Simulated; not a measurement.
# Molecular dynamics of Rb3Sb2Br9

Input file:

```yaml
accuracy: low
crystal:
  lattice:
    - [7.852866, 0.0, 0.0]
    - [-3.926433, 6.800781, 0.0]
    - [0.0, 0.0, 9.704551]
  atoms:
    - { symbol: Rb, position: [0.0, 0.0, 0.0] }
    - { symbol: Rb, position: [0.6666667, 0.3333333, 0.667426] }
    - { symbol: Rb, position: [0.3333333, 0.6666667, 0.332574] }
    - { symbol: Sb, position: [0.6666667, 0.3333333, 0.1907459] }
    - { symbol: Sb, position: [0.3333333, 0.6666667, 0.8092541] }
    - { symbol: Br, position: [0.8312572, 0.1687428, 0.3402999] }
    - { symbol: Br, position: [0.8312572, 0.6625144, 0.3402999] }
    - { symbol: Br, position: [0.3374856, 0.1687428, 0.3402999] }
    - { symbol: Br, position: [0.6625144, 0.8312572, 0.6597001] }
    - { symbol: Br, position: [0.1687428, 0.3374856, 0.6597001] }
    - { symbol: Br, position: [0.5, 0.5, 0.0] }
    - { symbol: Br, position: [0.5, 0.0, 0.0] }
    - { symbol: Br, position: [0.0, 0.5, 0.0] }
    - { symbol: Br, position: [0.1687428, 0.8312572, 0.6597001] }
basis:
  ecutwfc: 420.0
kpoints:
  mp_grid: { grid: [2, 2, 1] }
hamiltonian:
  xc: pbesol
scf:
  occupations: { method: fermi_dirac, width: 0.05 }
  lower_state_search: "off"
md:
  timestep: 3
  n_steps: 100
  ensemble: nvt_langevin
  temperature: 500.0
  initial_velocities: maxwell_boltzmann
  seed: 383260
  friction: 0.5
```

Run as:

```bash
$ dft run input.yaml --threads 1 --pin off --max-ram 3072MiB --backend cpu --events-out ev --progress --plain --runs-dir out
```

It starts from an unrelaxed structure (largest force component 0.10 eV/Å).

Output, in part (step lines):

```
md step     0: t =     0.00 fs  T =   464.3 K  F+E_penalty+E_count = -47111.23328506 eV  E_kin = 0.840190 eV  (8 SCF iters)
md step     1: t =     3.00 fs  T =   495.1 K  F+E_penalty+E_count = -47111.23280533 eV  E_kin = 0.895932 eV  (7 SCF iters)
md step     2: t =     6.00 fs  T =   471.0 K  F+E_penalty+E_count = -47111.22998178 eV  E_kin = 0.852396 eV  (7 SCF iters)
md step     3: t =     9.00 fs  T =   363.3 K  F+E_penalty+E_count = -47111.22686543 eV  E_kin = 0.657528 eV  (7 SCF iters)
md step     4: t =    12.00 fs  T =   482.2 K  F+E_penalty+E_count = -47111.22518450 eV  E_kin = 0.872623 eV  (7 SCF iters)
md step     5: t =    15.00 fs  T =   425.3 K  F+E_penalty+E_count = -47111.22155609 eV  E_kin = 0.769721 eV  (7 SCF iters)
md step     6: t =    18.00 fs  T =   369.4 K  F+E_penalty+E_count = -47111.21659770 eV  E_kin = 0.668442 eV  (6 SCF iters)
md step     7: t =    21.00 fs  T =   549.8 K  F+E_penalty+E_count = -47111.21639501 eV  E_kin = 0.994933 eV  (6 SCF iters)
[... lines left out ...]
md step    99: t =   297.00 fs  T =   485.4 K  F+E_penalty+E_count = -47111.11496960 eV  E_kin = 0.878396 eV  (6 SCF iters)
md step   100: t =   300.00 fs  T =   611.9 K  F+E_penalty+E_count = -47111.13685139 eV  E_kin = 1.107381 eV  (7 SCF iters)
```

The steps, from the saved trajectory:

```csv
time (fs),T (K),potential energy less start (eV)
0.0,464,0.000
9.0,363,0.006
18.0,369,0.017
27.0,683,0.020
36.0,432,0.041
45.0,398,0.038
54.0,607,0.045
63.0,355,0.050
72.0,553,0.079
81.0,515,0.105
90.0,380,0.087
99.0,635,0.052
108.0,568,0.060
117.0,420,0.071
126.0,575,0.073
135.0,455,0.069
144.0,379,0.048
153.0,539,0.051
162.0,368,0.071
171.0,385,0.085
180.0,598,0.084
189.0,482,0.102
198.0,630,0.101
207.0,236,0.104
216.0,621,0.116
225.0,632,0.100
234.0,383,0.106
243.0,391,0.110
252.0,508,0.132
261.0,551,0.122
270.0,259,0.116
279.0,421,0.117
288.0,464,0.131
297.0,485,0.118
```

The run went to its last step. A run of 0.3 ps of so small a system gives no equilibrium averages. The friction is so strong that the motion is overdamped, so the time scale means little. Limits of this set-up: coarse k mesh, low accuracy level.

Mean squared displacements from the first frame to the last, about the centre of mass: Rb 0.03 Å², Sb 0.00 Å², Br 0.01 Å².

Last frame:

```xyz
14
Lattice="7.8529 0.0000 0.0000 -3.9264 6.8008 0.0000 0.0000 0.0000 9.7046" Properties=species:S:1:pos:R:3
Rb 0.031 0.139 -0.080
Rb 3.913 2.228 6.284
Rb -0.102 4.638 3.301
Sb 3.968 2.244 1.822
Sb 0.034 4.529 7.875
Br 5.871 1.147 3.354
Br 3.855 4.536 3.357
Br 2.027 1.123 3.205
Br 1.998 5.650 6.500
Br -0.072 2.262 6.467
Br 2.026 3.426 -0.096
Br 3.971 -0.007 0.002
Br -2.011 3.469 0.123
Br -1.788 5.669 6.444
```

Time of the run: 9.5 min on 1 thread of Arm Neoverse V2, with other jobs on the host, peak memory 0.74 GiB.
